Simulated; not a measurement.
Input and command of a calculation (plane waves; scalar-relativistic PAW potentials unless the input names others):

```yaml
crystal:
  lattice:
    - [-2.4945190366, 2.4945190366, 3.6893905427]
    - [2.4945190366, -2.4945190366, 3.6893905427]
    - [2.5322195762, 2.5322195762, -3.6893905427]
  atoms:
    - { symbol: Si, position: [0.0, 0.0, 0.0] }
    - { symbol: Si, position: [0.75, 0.25, 0.5] }
    - { symbol: O, position: [0.9670112748, 0.625, 0.8420112748] }
    - { symbol: O, position: [0.375, 0.2170112748, 0.3420112748] }
    - { symbol: O, position: [0.7829887252, 0.125, 0.1579887252] }
    - { symbol: O, position: [0.875, 0.0329887252, 0.6579887252] }
basis:
  ecutwfc: 420
kpoints:
  mp_grid: { grid: [6, 6, 6], kspacing: 0.3 }
hamiltonian:
  xc: pbe
scf:
  occupations: { method: gaussian, width: 0.05 }
  max_iter: 100
output:
  forces: true
  eigenvalues: true
  stress: true
```

```bash
dft run input.yaml --threads 1 --pin off --max-ram 2560MiB --backend cpu --events-out ev --progress --plain --runs-dir out
```

Q: What is wrong with this input?

A: The program refuses it, because of a mesh typed together with a spacing (kpoints.mp_grid.kspacing: not typed → 0.3). Without that key it is accepted.

Abridged log:
```
Error: invalid value for `kpoints.mp_grid.kspacing`: mutually exclusive with `grid` — set one or the other
```